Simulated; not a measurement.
What is wrong with this input? (VO2)

The input below was meant for crystalline VO2, with PBE, plane waves and PAW.

```yaml
crystal:
  lattice:
    - [4.506, 0.0, 0.0]
    - [0.0, 2.899, 0.0]
    - [-0.14422, 0.0, 4.61475]
  atoms:
    - { symbol: V, position: [0.0, 0.0, 0.0], spin: 0.91 }
    - { symbol: V, position: [0.5, 0.5, 0.5], spin: 0.82 }
    - { symbol: O, position: [0.761, 0.5, 0.206] }
    - { symbol: O, position: [0.239, 0.5, 0.794] }
    - { symbol: O, position: [0.726, 0.0, 0.704] }
    - { symbol: O, position: [0.274, 0.0, 0.296] }
basis:
  ecutwfc: 420
kpoints:
  mp_grid: { grid: [8, 12, 8] }
hamiltonian:
  xc: optb88
scf:
  occupations: { method: gaussian, width: 0.1 }
output:
  forces: true
  stress: true
  eigenvalues: true
  populations: true
magnetization:
  spin_polarized: true
```

Command:

```bash
dft run input.yaml --threads 1 --pin off --max-ram 2560MiB --backend cpu --events-out ev --progress --plain --runs-dir out
```

From the log:

```text
Error: YAML parse error: error: line 18 column 7: hamiltonian.xc: unknown variant `optb88`, expected one of `lda`, `lda-pw`, `pw92`, `pbe`, `pbesol`, `rpbe`, `revpbe`, `blyp`, `pbe0`, `revpbe0`, `b3lyp`, `b3lyp5`, `hse06`, `wpbeh`, `hiss`, `lc_wpbe`, `cam_b3lyp`, `hf`, `r2scan`, `r2scanh`, `r2scan0`, `r2scan50`
  --> <input>:18:7
   |
16 |   mp_grid: { grid: [8, 12, 8] }
17 | hamiltonian:
18 |   xc: optb88
   |       ^ hamiltonian.xc: unknown variant `optb88`, expected one of `lda`, `lda-pw`, `pw92`, `pbe`, `pbesol`, `rpbe`, `revpbe`, `blyp`, `pbe0`, `revpbe0`, `b3lyp`, `b3lyp5`, `hse06`, `wpbeh`, `hiss`, `lc_wpbe`, `cam_b3lyp`, `hf`, `r2scan`, `r2scanh`, `r2scan0`, `r2scan50`
19 | scf:
20 |   occupations: { method: gaussian, width: 0.1 }
   |
```

Problem. Name the fault and the cure.

Solution. The fault is a functional's name that the program doesn't know. The name isn't in the program's list. The cure is a listed name.

Fix (which also takes the starting moments of the reference run):

```diff
 crystal:
   atoms:
-    - { symbol: V, position: [0.0, 0.0, 0.0], spin: 0.91 }
+    - { symbol: V, position: [0.0, 0.0, 0.0], spin: 0.89 }
 hamiltonian:
-  xc: optb88
+  xc: pbe
```

Result of the mended run: a largest force of 2.049 eV/Å, a pressure of -2.22 GPa.

The mended run took 90 s on 1 thread of Arm Neoverse V1, with other jobs on the host, peak memory 0.85 GiB.

This form isn't the usual stable structure of the compound.